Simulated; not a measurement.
## How MgO converges under different mixers and occupations

System: MgO, a measured crystal structure (space group Fm-3m); the cell holds 2 atoms. Source: COD entry 9000500; it may be a high-temperature, high-pressure or metastable form.

```yaml
crystal:
  lattice:
    - [0.00000, 2.10150, 2.10150]
    - [2.10150, 0.00000, 2.10150]
    - [2.10150, 2.10150, 0.00000]
  atoms:
    - { symbol: Mg, position: [0.00000, 0.00000, 0.00000] }
    - { symbol: O, position: [0.50000, 0.50000, 0.50000] }
```

Atoms are numbered from 1 in the order listed.

These are results of DFT, PBE, PAW, plane waves, scalar-relativistic (development build ahead of 0.2.0), not measurements.

| Item | Value |
| --- | --- |
| Plane-wave cutoff | 420 eV |
| k-point mesh | 8×8×8 (Γ-centred) |
| Occupations | Fermi–Dirac smearing, 0.05 eV |
| Spin | off |

The starting density is a sum of atomic densities corrected by a trained network, so it is already close to self-consistency.

Gaps of semilocal functionals run low against measured ones.

Command:
```sh
dft run input.yaml --threads 2 --pin off --max-ram 5120MiB --backend cpu --events-out ev --progress --plain --runs-dir out
```

Machine: 2 threads of Arm Neoverse V1 (shared host).

One run per row. The search for lower states is off throughout, and rows that name a mixer don't switch to direct minimisation unless they say so. “A, then B” is a new run with the settings A changed by B. Counts include iterations that the program adds to test a close or to solve more bands, and some failed runs stop two short of their limit.

| settings | iteration limit | outcome | wall time (s) | result against the default run |
| --- | --- | --- | --- | --- |
| default SCF settings | default | converged in 6 iterations | 0.58 | reference |
| Anderson, β 0.5, backtracking line search | 60 | converged in 4 iterations | 0.49 | the same free energy |
| Fermi–Dirac smearing, width 2.0 eV | 60 | converged in 6 iterations | 0.54 | free energy shifted by -559 meV/atom, zero-width estimate shifted by +442 meV/atom, so these numbers say nothing of the material, pressure 28.1 GPa against 5.8 |
| linear mixing, β 0.1, no preconditioner | 60 | converged in 22 iterations | 0.75 | the same free energy |
| 1 band beyond the filled ones | 60 | converged in 6 iterations | 0.44 | the same free energy |
| direct minimisation | 150 | converged in 4 iterations | 0.7 | the same free energy |
| Broyden, β 0.5, preconditioner Kerker scaled by the density of states | 60 | converged in 5 iterations | 0.56 | the same free energy |
| Methfessel–Paxton smearing, width 0.15 eV | 60 | converged in 5 iterations | 0.43 | free energy unchanged, zero-width estimate unchanged |
| linear mixing, β 0.9, no preconditioner | 60 | not converged after 60 iterations | 3.5 | cycles |
| linear mixing, β 0.9, no preconditioner, then Kerker preconditioner added | 60 | converged in 6 iterations | 0.43 | the same free energy |
| linear mixing, β 0.9, no preconditioner, then β lowered to 0.225 | 60 | converged in 10 iterations | 0.49 | the same free energy |
| linear mixing, β 0.9, no preconditioner, then mixing history raised to 8 | 60 | converged in 5 iterations | 0.61 | the same free energy |
| linear mixing, β 0.9, no preconditioner, then a switch to direct minimisation allowed after 20 iterations, with a limit of 60 | 60 | converged in 26 iterations | 2.1 | the same free energy |
| tetrahedron occupations | 60 | converged in 5 iterations | 0.44 | free energy unchanged, zero-width estimate unchanged |

With the default settings (MSR1 mixing, preconditioner none) the run converges, with a gap of 4.81 eV on the k-mesh. At the default threshold and band count the same state takes 4 iterations at best (“Anderson, β 0.5, backtracking line search”) and 26 at worst (“linear mixing, β 0.9, no preconditioner, then a switch to direct minimisation allowed after 20 iterations, with a limit of 60”). 1 of 14 runs gave no result.
